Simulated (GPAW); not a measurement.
Runs of GPAW 26.7.0 on GaN. The structure is hexagonal, space group P6_3mc (No. 186). Conventional cell: a = 3.180 Å, b = 3.180 Å, c = 5.166 Å, α = 90.00°, β = 90.00°, γ = 120.00°. Around Ga (site symmetry 3m) lie 4 N at 1.94 to 1.95 Å. Around N (site symmetry 3m) lie 4 Ga at 1.94 to 1.95 Å. 

```tsv
task	level	potentials or basis	spin	cell	cutoff (eV)	band path	band points	spin axis theta (degrees)	spin axis phi (degrees)	soc after scf	grid spacing	gap on the mesh (eV)	pressure (GPa)	largest force (eV/Å)
band structure	PW91	PAW data sets generated in the run's folder for this functional, pw	SOC, no magnetisation	as given	800	GMKGALHA,LM,KH	80	90	0	second variation	-	2.08	14.3	(a)
relaxation of cell and atoms	RPBE+D3(BJ)	the program's PAW data sets (release 1.2.1) made for this functional, pw	off	relaxed to 1 GPa	800	-	-	-	-	-	-	(c)	1.0	0.01
band structure	revPBE	the program's PAW data sets (release 1.2.1) made for this functional, pw	SOC, no magnetisation	as given	800	GMKGALHA,LM,KH	100	0	0	second variation	-	2.10	(b)	0.19
band structure	PBE	GPAW PAW data sets (gpaw-data 1.2.1), fd	off	as given	-	GMKGALHA,LM,KH	80	-	-	-	0.2 Å	2.18	-	0.15
relaxation of cell and atoms	mBEEF	GPAW PAW data sets (gpaw-data 1.2.1), pw	off	relaxed	800	-	-	-	-	-	-	2.26	-0.1	0.03
band structure	PBE	GPAW PAW data sets (gpaw-data 1.2.1), lcao:dzp	off	as given	-	GMKGALHA,LM,KH	100	-	-	-	0.16 Å	1.99	-	0.19
```

Alike in all rows: k mesh 7 × 7 × 4; smearing fermi-dirac 0.05 eV.

Q: Fill in the values left out.

A: (a) 0.18; (b) 18.4; (c) 2.17.

Caveats: spin-orbit coupling was added after a scalar SCF, so levels and gaps hold it while energy, forces, pressure and moments don't (some runs); this program's spin-orbit splittings come out too wide for heavy elements (some runs); the real-space grid changes only in steps as the cell moves (some runs); the real-space grid adds noise to forces (some runs); so large a pressure means that the cell lies far from this level's equilibrium, or that cutoff or potentials fall short (some runs); the PAW data sets were made with another functional, which shifts forces and pressure a little (some runs).

A k mesh can miss the band edges, and rows without SOC leave out spin-orbit coupling on Ga.

Wall times with 4 atoms in the input: PW91 band structure, 68 s; revPBE band structure, 77 s; RPBE+D3(BJ) cell relaxation, 92 s; PBE band structure (2 runs), 73 s to 3.4 min each; mBEEF cell relaxation, 11 min. They ran on one thread of Arm Neoverse V1 or Arm Neoverse V2. This isn't a like-for-like benchmark. The hosts were shared with other jobs.
